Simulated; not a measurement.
Defect calculation, host GaN

Computed with DFT PBE, scalar-relativistic, plane waves, PAW. Run with 420 eV cutoff, 3×3×3 k-mesh, Gaussian smearing of 0.01 eV, collinear spin in charge +1, -1 alone.

Host crystal, relaxed:

```
Ga N
1.0
     0.00000    2.27424    2.27424
     2.27424    0.00000    2.27424
     2.27424    2.27424    0.00000
Ga N
1 1
Direct
  0.00000 0.00000 0.00000
  0.75000 0.75000 0.75000
```

Supercell of 16 atoms, rows in host cell vectors: 0 -2 2; 0 0 2; -2 0 2. Atoms relax at the host's cell, keeping the symmetry that the supercell leaves at the site. The cell is small, so energies carry finite-size errors of tenths of an eV. The host's Kohn–Sham gap is 1.54 eV. Atoms are taken from and returned to the elements' standard states. Charged cells are corrected for image charges with the computed static dielectric tensor (mean 11.0) and aligned with the host's potential at far atoms (alignment terms reach 0.82 eV; the program doubts the alignment in some charges, where it is up to 0.82 eV). No band-filling term is added, and the Fermi level counts from the host's valence band top.

The defect is a foreign atom on a Ga site at (0.000, 0.000, 0.000) of the host cell.

| charge | E_f at the valence band top (eV) | over the neutral state (eV) | moment (μB) | largest move (Å) | atoms near the site |
| --- | --- | --- | --- | --- | --- |
| +1 | 0.23 | 0.34 | 1.00 | 0.17 | 4 N at 2.14 Å |
| 0 | -0.11 | 0.00 | 0.00 | 0.15 | 4 N at 2.12 Å |
| -1 | 3.25 | 3.35 | 0.11 | 0.15 | 4 N at 2.12 Å |

Among the charges computed the stable one is 0 at the valence band top and stays so across the gap. In charge +1, -1 the extra carrier would gain by moving to a band edge of the host, so it isn't bound in the gap. In charge +1, -1 the cell has partly filled bands: a level of the defect may be part filled, the carrier may sit in the host's bands, or levels may cross between the k points, so transitions that involve it are doubtful. Without the alignment that the program doubts, the level (+1/0) would lie at 0.30 eV, inside the gap, so these runs don't decide whether the defect changes charge there. Fractional moments come from partly filled bands of the small cell.

Question: Which element is it? Judge by the nearest distance in charge 0 and covalent radii.
A. Y
B. C
C. Ba
D. K
E. Cs

Answer: A. The nearest neighbour is N at 2.12 Å, and the summed covalent radii with N are 2.86 Å for Ba, 1.47 Å for C, 3.15 Å for Cs, 2.74 Å for K, 2.61 Å for Y, so Y fits best. Bonds can miss such sums by a tenth of an ångström or more.

This zinc-blende form isn't the usual stable structure of the compound.

Cost: 4 runs of about 3.2 core-minutes in all, on Arm Neoverse V1 (shared hosts).